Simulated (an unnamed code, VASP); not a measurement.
# AlN in two plane-wave programs

Aim: how closely do two programs agree when they are given the same cell, functional and k mesh? The cell is taken from a series of VASP runs on this material, whose earlier steps may have relaxed, scaled or displaced it; both programs get it as it stands.

Method: plane waves, with VASP 6.6.1 beside it; relaxation of cell and atoms at LDA and zone-centre phonons at LDA, in the unnamed code.

## 1. The structure

The structure is hexagonal, space group P6_3mc (No. 186). Conventional cell: a = 3.091 Å, b = 3.091 Å, c = 5.048 Å, α = 90.00°, β = 90.00°, γ = 120.00°. Nearest to Al lie 4 N at 1.88 to 1.93 Å. Nearest to N lie 4 Al at 1.88 to 1.93 Å. Farther neighbours and most contacts between anions are not listed.

Structure file:

```xyz
4
Lattice="3.0912 0.0000 0.0000 -1.5456 2.6771 0.0000 0.0000 0.0000 5.0477" Properties=species:S:1:pos:R:3 pbc="T T T"
Al    0.0000    1.7847    0.0000
Al    1.5456    0.8924    2.5239
N     0.0000    1.7847    1.9282
N     1.5456    0.8924    4.4521
```

## 2. VASP: relaxation of cell and atoms, LDA

The relaxed volume is the usual yardstick between codes: its relative difference is about their pressure difference at one cell divided by the bulk modulus.

Lines of VASP's logs that name or quote its potential files are left out.

File INCAR:

```
SYSTEM = AlN
PREC = Accurate
ENCUT = 560
EDIFF = 1E-07
NELM = 100
ISMEAR = 0
SIGMA = 0.03
LREAL = .FALSE.
ALGO = Normal
GGA = CA
NBANDS = 14
LORBIT = 11
LWAVE = .FALSE.
LCHARG = .FALSE.
KPAR = 8
IBRION = 2
NSW = 50
ISIF = 3
EDIFFG = -0.003
```

File POSCAR:

```
AlN
1.0
    3.0912359556      0.0000000000      0.0000000000
   -1.5456179778      2.6770888676      0.0000000000
    0.0000000000      0.0000000000      5.0477144085
Al N
2 2
Direct
    0.3333333300      0.6666666700      0.0000000000
    0.6666666700      0.3333333300      0.5000000000
    0.3333333300      0.6666666700      0.3820000000
    0.6666666700      0.3333333300      0.8820000000
```

File KPOINTS:

```
Automatic mesh
0
Gamma
8 8 4
0 0 0
```

PAW data sets: Al and N (LDA family, release 64).

The run is started by

```console
mpirun -np 8 vasp_std
```

Numbers of over 12 decimals in the logs are rounded to 6 here.

The log of the run:

```text
[banner, memory and clock lines left out]
running    8 mpi-ranks, on    1 nodes
 distrk:  each k-point on    1 cores,    8 groups
 distr:  one band on    1 cores,    1 groups

 POSCAR found type information on POSCAR AlN
 POSCAR found :  2 types and       4 ions
|                                                                             |
|           W    W    AA    RRRRR   N    N  II  N    N   GGGG   !!!           |
|           W    W   A  A   R    R  NN   N  II  NN   N  G    G  !!!           |
|           W    W  A    A  R    R  N N  N  II  N N  N  G       !!!           |
|           W WW W  AAAAAA  RRRRR   N  N N  II  N  N N  G  GGG   !            |
|           WW  WW  A    A  R   R   N   NN  II  N   NN  G    G                |
|           W    W  A    A  R    R  N    N  II  N    N   GGGG   !!!           |
|                                                                             |
|     For optimal performance we recommend to set                             |
|       NCORE = 2 up to number-of-cores-per-socket                            |
|     NCORE specifies how many cores store one orbital (NPAR=cpu/NCORE).      |
|     This setting can greatly improve the performance of VASP for DFT.       |
|     The default, NCORE=1 might be grossly inefficient on modern             |
|     multi-core architectures or massively parallel machines. Do your        |
|     Unfortunately you need to use the default for GW and RPA                |
|     calculations (for HF NCORE is supported but not extensively tested      |
|     yet).                                                                   |
|                                                                             |

 LDA part: xc-table for (Slater(with rela. corr.)+CA(PZ))
 , standard interpolation
 POSCAR, INCAR and KPOINTS ok, starting setup
 FFT: planning ... GRIDC
 FFT: planning ... GRID_SOFT
 FFT: planning ... GRID
 WAVECAR not read
 entering main loop
       N       E                     dE             d eps       ncg     rms          rms(c)
DAV:   1     0.445214205715E+02    0.44521E+02   -0.76362E+03   840   0.108E+03
DAV:   2    -0.340448979763E+02   -0.78566E+02   -0.72080E+02  1170   0.198E+02
DAV:   3    -0.378496166950E+02   -0.38047E+01   -0.37837E+01  1128   0.444E+01
DAV:   4    -0.378742217265E+02   -0.24605E-01   -0.24601E-01   954   0.428E+00
DAV:   5    -0.378744670168E+02   -0.24529E-03   -0.24529E-03  1110   0.426E-01    0.122E+01
DAV:   6    -0.329255945617E+02    0.49489E+01   -0.14133E+01   972   0.274E+01    0.439E+00
DAV:   7    -0.328785172090E+02    0.47077E-01   -0.61829E-01   954   0.531E+00    0.278E+00
DAV:   8    -0.328226370938E+02    0.55880E-01   -0.79501E-02   942   0.256E+00    0.378E-01
DAV:   9    -0.328183679116E+02    0.42692E-02   -0.10272E-02  1128   0.724E-01    0.217E-01
DAV:  10    -0.328185437942E+02   -0.17588E-03   -0.87202E-04   924   0.197E-01    0.104E-01
DAV:  11    -0.328184907202E+02    0.53074E-04   -0.11739E-04  1008   0.858E-02    0.190E-02
DAV:  12    -0.328184904903E+02    0.22990E-06   -0.19949E-06  1086   0.118E-02    0.539E-03
DAV:  13    -0.328184903102E+02    0.18002E-06   -0.98455E-07  1074   0.751E-03    0.462E-04
DAV:  14    -0.328184903290E+02   -0.18761E-07   -0.17150E-08   546   0.115E-03
   1 F= -.32818490E+02 E0= -.32818490E+02  d E =-.328185E+02
[... from here on, the cycles between the ionic steps are left out ...]
   2 F= -.32825664E+02 E0= -.32825664E+02  d E =-.717407E-02
   3 F= -.32840254E+02 E0= -.32840254E+02  d E =-.217638E-01
   4 F= -.32840250E+02 E0= -.32840250E+02  d E =-.217598E-01
   5 F= -.32841326E+02 E0= -.32841326E+02  d E =-.107589E-02
   6 F= -.32841604E+02 E0= -.32841604E+02  d E =-.135434E-02
   7 F= -.32841605E+02 E0= -.32841605E+02  d E =-.135499E-02
   8 F= -.32841600E+02 E0= -.32841600E+02  d E =0.534943E-05
 trial-energy change:    0.000005  1 .order    0.000005   -0.000064    0.000074
 step:   0.4952(harm=  0.4952)  dis= 0.00030  next Energy=   -32.841620 (dE=-0.148E-04)
 bond charge predicted
       N       E                     dE             d eps       ncg     rms          rms(c)
DAV:   1    -0.328416334475E+02   -0.33641E-04   -0.15847E-03   870   0.327E-01    0.229E-02
DAV:   2    -0.328416226016E+02    0.10846E-04   -0.45127E-05  1068   0.542E-02    0.102E-02
DAV:   3    -0.328416201562E+02    0.24453E-05   -0.33082E-06   978   0.152E-02    0.380E-03
DAV:   4    -0.328416197342E+02    0.42208E-06   -0.80001E-07  1056   0.729E-03    0.963E-04
DAV:   5    -0.328416197163E+02    0.17825E-07   -0.67165E-08   480   0.217E-03
   9 F= -.32841620E+02 E0= -.32841620E+02  d E =-.145973E-04
 curvature:  -0.25 expect dE=-0.132E-07 dE for cont linesearch -0.141E-08
 trial: gam=-0.00842 g(F)=  0.532E-10 g(S)=  0.525E-07 ort = 0.584E-06 (trialstep = 0.954E+00)
 search vector abs. value=  0.472E-07
 reached required accuracy - stopping structural energy minimisation
```

Parts of OUTCAR (step 2):

```text
ion  position               nearest neighbor table
   1  0.333  0.667  0.000-   4 1.88   4 1.88   4 1.88   3 1.93   2 3.09   2 3.09   2 3.09   2 3.09
                             2 3.09   2 3.09
   2  0.667  0.333  0.500-   3 1.88   3 1.88   3 1.88   4 1.93   1 3.09   1 3.09   1 3.09   1 3.09
                             1 3.09   1 3.09
   3  0.333  0.667  0.382-   2 1.88   2 1.88   2 1.88   1 1.93
   4  0.667  0.333  0.882-   1 1.88   1 1.88   1 1.88   2 1.93

  LATTYP: Found a hexagonal cell.
 ALAT       =     3.0912359556
 C/A-ratio  =     1.6329113924

 Subroutine GETGRP returns: Found 12 space group operations
 (whereof  6 operations were pure point group operations)

The static configuration has the point symmetry C_3v.
 The point group associated with its full space group is C_6v.

 Found     30 irreducible k-points:

   k-points           NKPTS =     30   k-points in BZ     NKDIM =     30   number of bands    NBANDS=     14

   dimension x,y,z NGX =    24 NGY =   24 NGZ =   40
   dimension x,y,z NGXF=    48 NGYF=   48 NGZF=   80

   ENCUT  =  560.0 eV  41.16 Ry    6.42 a.u.   5.96  5.96  9.74*2*pi/ulx,y,z

   NELECT =      16.0000    total number of electrons

 k-points in reciprocal lattice and weights: Automatic mesh
   0.00000000  0.00000000  0.00000000       0.004
   0.12500000  0.00000000  0.00000000       0.023
   0.25000000  0.00000000  0.00000000       0.023
   0.37500000  0.00000000  0.00000000       0.023
   0.50000000  0.00000000  0.00000000       0.012
   0.12500000  0.12500000  0.00000000       0.023
   0.25000000  0.12500000  0.00000000       0.047
   0.37500000  0.12500000  0.00000000       0.047
   0.25000000  0.25000000  0.00000000       0.023
[...]
0.25000000  0.25000000  0.50000000       0.023
   0.37500000  0.25000000  0.50000000       0.023

 average (electrostatic) potential at core
       1 -69.6864       2 -69.6864       3 -59.6917       4 -59.6917

 E-fermi :   6.2956

 k-point     1 :       0.0000    0.0000    0.0000
  band No.  band energies     occupation
    ...
      4       5.1976      2.00000
      5       5.1976      2.00000
      6       5.8584      2.00000
      7       5.8584      2.00000
      8       6.0858      2.00000
      9      10.4834      0.00000
     10      12.7907      0.00000
     11      16.7176      0.00000
     12      17.1623      0.00000
     13      17.1623      0.00000
    ...

 k-point     2 :       0.1250    0.0000    0.0000
  band No.  band energies     occupation
    ...
      4       4.3116      2.00000
      5       4.9474      2.00000
      6       5.0437      2.00000
      7       5.8219      2.00000
      8       5.9922      2.00000
      9      11.2857      0.00000
     10      13.5150      0.00000
     11      15.8406      0.00000
     12      16.1111      0.00000
     13      17.7330      0.00000
    ...

 k-point     3 :       0.2500    0.0000    0.0000
  band No.  band energies     occupation
    ...
      4       2.5541      2.00000
      5       3.5976      2.00000
      6       4.4712      2.00000
      7       5.6356      2.00000
      8       5.6558      2.00000
      9      12.3462      0.00000
     10      13.6549      0.00000
     11      14.1421      0.00000
     12      16.1273      0.00000
     13      17.6430      0.00000
    ...

  Total       -0.0008862     -0.0008862     -0.0016693      0.0000000      0.0000000      0.0000000
  in kB       -0.0346628     -0.0346628     -0.0652918      0.0000000      0.0000000      0.0000000
  external PRESSURE =      -0.0448725 kB  Pullay stress =       0.0000000 kB

  energy-cutoff  :      560.00
  volume of cell :       40.96
      direct lattice vectors                 reciprocal lattice vectors
     3.091703138 -0.000000000 -0.000000000     0.323446319  0.186741819  0.000000000
    -1.545851569  2.677493460  0.000000000     0.000000000  0.373483639  0.000000000
    -0.000000000 -0.000000000  4.948198986     0.000000000  0.000000000  0.202093732

 POSITION                                       TOTAL-FORCE (eV/Angst)
 -----------------------------------------------------------------------------------
     -0.00000      1.78500      0.00008         0.000000      0.000000      0.000017
      1.54585      0.89250      2.47418        -0.000000     -0.000000      0.000017
     -0.00000      1.78500      1.89013        -0.000000      0.000000     -0.000017
      1.54585      0.89250      4.36423         0.000000     -0.000000     -0.000017
 -----------------------------------------------------------------------------------
    total drift:                               -0.000008      0.000005     -0.000281

  FREE ENERGIE OF THE ION-ELECTRON SYSTEM (eV)
  ---------------------------------------------------
  free  energy   TOTEN  =       -32.8416197163 eV

  energy  without entropy=      -32.8416197163  energy(sigma->0) =      -32.84161972

 reached required accuracy - stopping structural energy minimisation

 total charge
# of ion       s       p       d       tot
------------------------------------------
    1        0.378   0.461   0.000   0.839
    2        0.378   0.461   0.000   0.839
    3        1.209   2.625   0.000   3.834
    4        1.209   2.625   0.000   3.834
--------------------------------------------------
tot          3.174   6.173   0.000   9.347

[... 3 further parts left out ...]
```

## 3. The unnamed code: relaxation of cell and atoms, LDA

The unnamed code runs on its default PAW (the set named soft_2) files.

The same cell, functional (in two slightly different forms), mesh and smearing now go to the unnamed code, which takes its cutoff from its data sets.

File input.yaml:

```yaml
crystal:
  lattice:
    - [3.0912359556, 0.0, 0.0]
    - [-1.5456179778, 2.6770888676, 0.0]
    - [0.0, 0.0, 5.0477144085]
  atoms:
    - { symbol: Al, position: [0.33333333, 0.66666667, 0.0] }
    - { symbol: Al, position: [0.66666667, 0.33333333, 0.5] }
    - { symbol: "N", position: [0.33333333, 0.66666667, 0.382] }
    - { symbol: "N", position: [0.66666667, 0.33333333, 0.882] }
hamiltonian:
  xc: lda
  pseudopotentials: { kind: paw }
kpoints:
  mp_grid: { grid: [8, 8, 4] }
scf:
  occupations: { method: gaussian, width: 0.03 }
relax:
  f_tol: 0.01
  max_steps: 60
  cell: { stress_tol: 0.05 }
output:
  forces: true
  stress: true
  write_density: true
  write_potential: true
  elf: true
  volumetric_format: npy
```

The run is started by

```console
dft run input.yaml --threads 4 --pin off --max-ram 9216MiB --backend cpu --events-out ev --progress --plain --runs-dir out
```

The log of the run:

```text
Engine: dft, aarch64-unknown-linux-gnu
Pseudopotentials: kind: paw
Pseudopotential: Al, paw, valence charge 3, recommended cutoff 420 eV (normal), Al.paw
Pseudopotential: N, paw, valence charge 5, recommended cutoff 420 eV (normal), N.paw
Functional definition: SPW92
  exchange = slater_x
  correlation = pw_c
Crystal: 4 atoms, lattice volume = 41.772 Å³
Basis set: ecut = 420 eV, 785 PW (Γ)
Bands: 12, of which v1, the nominal top of the filled ones, is band 8 counted from 1 (7 counted from 0)
Symmetry: 12 space group operations
Space group: P63mc (ITA 186), of the structure as read, at distance tolerance 3.5e-5 Å
k-points: 30 of 256 (time reversal used)
Non-local potential: Al, projectors of the file, l = 0: 2, l = 1: 2, l = 2: 1
Non-local potential: N, projectors of the file, l = 0: 2, l = 1: 2, l = 2: 1
PAW form: soft (Blöchl's): semilocal exchange-correlation on the pseudo side does not see the compensation charge
PAW frozen core: Al, regenerated for the run's functional, and the local potential with it (the file was generated under x = pbe(κ = 0.804, μ = 0.219515), c = pbe(β = 0.066725))
PAW frozen core: N, regenerated for the run's functional, and the local potential with it (the file was generated under x = pbe(κ = 0.804, μ = 0.219515), c = pbe(β = 0.066725))
PAW one-centre angular grid: Al, 110 points (default); XC on 64 Gauss nodes
PAW one-centre angular grid: N, 110 points (default); XC on 64 Gauss nodes
Initial density: superposition of atomic densities (neutral atoms: chi_scale 0, normalization atom), corrected by the library's trained network
Initial wavefunctions: pseudopotential atomic-orbital guess
Functional: x = slater, c = lda
SCF iter   1: F=—  HF=-1779.701068 eV  |F-HF|=—  |Δ(HF+E_count)|=         —  Δρ=9.33e-3  dr2=4.19e-2  ethr=1.77e-3  ⟨swp⟩=5.9  Hψ=2353  notcnv=0
preconditioner: auto → none  [insulator: Δε(μ)=4.181 eV  Ē_g=12.904 eV  σ=0.030 eV  W_gap=1.00  n_scr=2 (ndim 8)  ℏωp=23.0 eV  f_vac=0.000  D(μ)=0.00/eV (n_scr^D=0)  ε∞_Penn≈4.2]
SCF iter   2: F=—  HF=-1779.688744 eV  |F-HF|=—  |Δ(HF+E_count)|=   1.23e-2  Δρ=2.49e-3  dr2=1.40e-3  ethr=2.62e-4  ⟨swp⟩=3.0  Hψ=856  notcnv=0
SCF iter   3: F=—  HF=-1779.688209 eV  |F-HF|=—  |Δ(HF+E_count)|=   5.35e-4  Δρ=8.48e-4  dr2=1.32e-4  ethr=8.77e-6  ⟨swp⟩=1.5  Hψ=431  notcnv=0
SCF iter   4: F=—  HF=-1779.688152 eV  |F-HF|=—  |Δ(HF+E_count)|=   5.75e-5  Δρ=2.49e-5  dr2=1.18e-7  ethr=8.23e-7  ⟨swp⟩=2.0  Hψ=566  notcnv=0
SCF iter   5: F=—  HF=-1779.688152 eV  |F-HF|=—  |Δ(HF+E_count)|=   3.12e-8  Δρ=5.05e-6  dr2=6.63e-9  ethr=7.40e-10  ⟨swp⟩=2.0  Hψ=599  notcnv=0
SCF iter   6: F=-1779.688152 eV  HF=-1779.688152 eV  |F-HF|=2.73e-12  |Δ(HF+E_count)|=   1.90e-9  Δρ=4.77e-7  dr2=4.88e-11  ethr=4.15e-11  ⟨swp⟩=4.3  Hψ=1740  notcnv=0
SCF 1 converged in 6 iterations: F = -1779.688152 eV  dr2 = 4.88e-11
  greatest PAW one-centre occupation: 0.781 electrons in one spin orbital (limit 2), on the N atom at site 3 (counted from 0), in its partial waves of l = 0
relax step   1: F+E_penalty+E_count = -1779.68815191 eV  Δ(F+E_penalty+E_count) = +0.000e0 eV  max|allowed force component| = 2.109e-1 eV/Å  Δτ_max = 0.0000 Å  P = -4.269 GPa  Ω = 41.772 Å³  (6 SCF iters, dr2 threshold 1.00e-7 eV, accepted)
[... from here on, the SCF cycles and remarks between the steps are left out ...]
relax step   2: F+E_penalty+E_count = -1779.70968352 eV  Δ(F+E_penalty+E_count) = -2.153e-2 eV  max|allowed force component| = 1.680e-1 eV/Å  Δτ_max = 0.0042 Å  P = -2.153 GPa  Ω = 41.296 Å³  energy of the carried Pulay correction = +1.967e-3 eV  (6 SCF iters, dr2 threshold 4.00e-7 eV, accepted)
relax step   3: F+E_penalty+E_count = -1779.71694793 eV  Δ(F+E_penalty+E_count) = -7.264e-3 eV  max|allowed force component| = 6.573e-2 eV/Å  Δτ_max = 0.0012 Å  P = +0.166 GPa  Ω = 40.831 Å³  energy of the carried Pulay correction = +3.908e-3 eV  (6 SCF iters, dr2 threshold 4.00e-7 eV, accepted)
relax step   4: F+E_penalty+E_count = -1779.71717371 eV  Δ(F+E_penalty+E_count) = -2.258e-4 eV  max|allowed force component| = 2.932e-2 eV/Å  Δτ_max = 0.0016 Å  P = +0.072 GPa  Ω = 40.851 Å³  energy of the carried Pulay correction = +3.824e-3 eV  (6 SCF iters, dr2 threshold 2.70e-7 eV, accepted)
relax step   5: F+E_penalty+E_count = -1779.71719848 eV  Δ(F+E_penalty+E_count) = -2.477e-5 eV  max|allowed force component| = 2.140e-4 eV/Å  Δτ_max = 0.0017 Å  P = -0.000 GPa  Ω = 40.869 Å³  energy of the carried Pulay correction = +3.749e-3 eV  (6 SCF iters, accepted)
relax step   6: F+E_penalty+E_count = -1779.71394884 eV  Δ(F+E_penalty+E_count) = +3.250e-3 eV  max|allowed force component| = 2.463e-4 eV/Å  Δτ_max = 0.0000 Å  P = -0.137 GPa  Ω = 40.869 Å³  stress off target by 2.27e-1 GPa  SCF on the basis re-selected at this cell (its energy is not comparable with the rows above)  (6 SCF iters)
relax step   7: F+E_penalty+E_count = -1779.71407750 eV  Δ(F+E_penalty+E_count) = -1.287e-4 eV  max|allowed force component| = 6.563e-5 eV/Å  Δτ_max = 0.0002 Å  P = -0.003 GPa  Ω = 40.842 Å³  energy of the carried Pulay correction = +1.113e-4 eV  (6 SCF iters, dr2 threshold 1.29e-7 eV, accepted)
relax step   8: F+E_penalty+E_count = -1779.71398943 eV  Δ(F+E_penalty+E_count) = +8.808e-5 eV  max|allowed force component| = 3.943e-5 eV/Å  Δτ_max = 0.0000 Å  P = -0.005 GPa  Ω = 40.842 Å³  stress off target by 5.81e-3 GPa  SCF on the basis re-selected at this cell (its energy is not comparable with the rows above)  (7 SCF iters)
basis re-selected at this cell: Δ(F+E_penalty+E_count) = +8.808e-5 eV, ΔP = -0.002 GPa vs the last step (what re-selecting the basis moved, of the pressure what is left beyond the Pulay correction that the steps carried, after the strain that the cell walked since its last selection, with what the two solves' SCF thresholds leave and, on support functions, any second-order correction that the steps lacked; it is no m [...]
SCF converged after 7 iterations
Free energy (F): -1779.713989 eV
Harris-Foulkes:  -1779.713989 eV  (|F-HF|=2.27e-13)
Internal energy: -1779.713989 eV  (E = F + TS)
E sigma→0 (E₀):  -1779.713989 eV
Fermi energy:    9.310470 eV
--- Per-component energies (eV) ---
  E_band       = 29.476110
  E_kinetic    = 319.543682
  E_local      = -445.256224  (includes V_loc(G=0)·N_el)
  E_nonlocal   = 115.274921
  E_hartree    = 152.624483
  E_xc         = -201.679076
  E_vxc        = -215.785187  (∫ρ·V_xc dr)
  E_paw        = -1124.218879  (= ΣΔE_a)
  E_vpaw       = -49.550232  (= ΣTr[D̂ρ^β])
  E_aug_tail   = 0.000182  (compensation charges beyond the density's cutoff)
  E_ewald      = -596.274600
  E_core_change = 0.271521  (= ΣΔE_core)
  E_smearing   = -0.000000  (= −TS)
  E_closure    = 0.000000  (closes the sum)
  Σ components = -1779.713989   (vs F -1779.713989, Δ=0.00e0)
--- Forces (eV/Å), atoms counted from 1 ---
  atom   1  Al    -0.00000000     0.00000000    -0.00003746
  atom   2  Al    -0.00000000    -0.00000000    -0.00003746
  atom   3  N     -0.00000000    -0.00000000     0.00004139
  atom   4  N     -0.00000000     0.00000000     0.00004139
  max |Σ_I F_I| component: 7.85e-6 eV/Å
--- Stress (GPa, compression-positive) ---
       -0.004377       0.000000       0.000000
        0.000000      -0.004377      -0.000000
        0.000000      -0.000000      -0.005807
  P = ⅓ Tr σ = -0.0049 GPa (-0.049 kbar)
--- Band table (eV; the first three rows and the last of 30) ---
  k-point 0: bands = [... 4 lower, 6.2155, 6.8740, 6.8740, 7.1021, 11.5188, 13.8387, 17.7587, 18.2132]
  k-point 1: bands = [... 4 lower, 6.3067, 6.3067, 6.7722, 6.7722, 12.4486, 13.9748, 17.4142, 18.1826]
  k-point 2: bands = [... 4 lower, 6.5342, 6.5342, 6.5342, 6.5342, 13.7095, 13.7095, 17.4372, 17.4372]
  k-point 29: bands = [... 4 lower, 3.5011, 3.5011, 6.2566, 6.2566, 13.9303, 13.9303, 15.5437, 15.5437]
--- Relaxed structure (6 steps of the walk, 6 accepted, 2 SCFs on fresh bases) ---
  F+E_penalty+E_count = -1779.71398943 eV   max|allowed force component| = 3.943e-5 eV/Å   (the final SCF, on the basis selected at the relaxed cell)
  cell:  # Å, volume = 40.8418 Å³
    - [3.088732, 0, 1.2299393815820853e-18]
    - [-1.544366, 2.674920, -6.149696907910447e-19]
    - [2.008382027788941e-18, 0, 4.943264]
  atoms:
    - { symbol: Al, position: [0.333333, 0.666667, 9.150390931304537e-6] }
    - { symbol: Al, position: [0.666667, 0.333333, 0.500009] }
    - { symbol: N, position: [0.333333, 0.666667, 0.381991] }
    - { symbol: N, position: [0.666667, 0.333333, 0.881991] }
```

Wall time 3.1 s (4 threads of Arm Neoverse V2, shared host); peak memory 0.31 GiB.

[end of part 1 of 2]

[Lines on the potential files, build, host, timing and source positions are cut from VASP's logs without a mark.]

[Logs are printed without paths, hosts, clocks, repeated set-up lines and the standing remarks that a program may print on its own settings, such as how far it seeks lower states.]

[Hosts, paths, dates, database ids (printed as entryN), source tags and the programs' standing remarks are cut or masked in the printed files.]
